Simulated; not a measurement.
## Lu on a Ga site in GaAs

All numbers are calculated (PBEsol, no spin polarisation, no spin-orbit coupling; PAW set soft_2, 420 eV, k-mesh 2×2×2 shifted by half a step), not measured.

The relaxed host crystal (Kohn–Sham gap 0.43 eV):

```cif
data_structure
_symmetry_space_group_name_H-M 'P 1'
_symmetry_Int_Tables_number 1
_cell_length_a 4.0007
_cell_length_b 4.0007
_cell_length_c 4.0007
_cell_angle_alpha 60.000
_cell_angle_beta 60.000
_cell_angle_gamma 60.000
_cell_volume 45.28
loop_
_atom_site_label
_atom_site_type_symbol
_atom_site_fract_x
_atom_site_fract_y
_atom_site_fract_z
_atom_site_occupancy
Ga1 Ga 0.00000 0.00000 0.00000 1
As1 As 0.25000 0.25000 0.25000 1
```

Supercell of 32 atoms, rows of the matrix [[-1,3,-1],[-1,-1,-1],[-1,-1,3]] times the cell vectors; Lu on a Ga site at (0.000, 0.000, 0.000) in fractions of the cell above. Atoms are relaxed at the host's cell.

Distances from the Lu atom (Å), by shell of the perfect crystal:

| shell | perfect crystal | relaxed, charge 0 |
| --- | --- | --- |
| 4 As | 2.45 | 2.65 |

| charge | gap of the cell on the mesh (eV) | carriers |
| --- | --- | --- |
| 0 | 1.89 | none in the bands |

On this mesh the host's own supercell has a gap of 2.03 eV.

Formation energy of the neutral defect: -0.18 eV, taking atoms from and to the elements' standard states (no corrections for gases), so it belongs to those chemical potentials alone.

A negative value doesn't mean that the atoms enter by themselves: with the elements as reservoirs, compounds of them would form first.

Caveats: semilocal functionals make gaps too small, which shifts levels too; small supercell, so energies and levels can be off by tenths of an eV; the atoms kept the symmetry of the start, so a distorted state could lie lower.

Lutetium on the gallium site pushes its four arsenic neighbours outward, from 2.45 to 2.65 Å. This follows from the larger size of Lu³⁺ compared with Ga³⁺, and the surrounding Ga–As network must take up the resulting strain. Both metals are trivalent, so the substitution is isovalent, in keeping with the absence of carriers in the neutral cell.

The formation energy of -0.18 eV probably reflects a near balance between this strain and the gain from polar bonds between strongly electropositive Lu and As. It is no measure of solubility: Lu favours sixfold coordination in its rocksalt arsenide, which competes with the tetrahedral site.

The gaps of 1.89 and 2.03 eV lie far above the host's 0.43 eV because the shifted mesh misses the direct band edges at Γ. Their modest difference therefore shows a change in the sampled states, not a narrowing of the true gap or a defect level within it. Whether Lu can trap an electron or a hole remains open, since only the neutral state was computed.

Run times: 4 of the runs behind this (inputs of 2 to 32 atoms) needed 1.9 to 58 s of wall time each, on 8 threads of Arm Neoverse V1. Among them: PBEsol cell relaxation (2 atoms), 3.5 s; PBEsol single point (32 atoms), 16 s; PBEsol relaxation (32 atoms), 58 s. Launch command: `dft run input.yaml --threads 8 --pin off --max-ram 16384MiB --backend cpu --events-out ev --progress --plain --runs-dir out`. This isn't a like-for-like benchmark. The machines were shared, so the times are rough. The program was a development build.
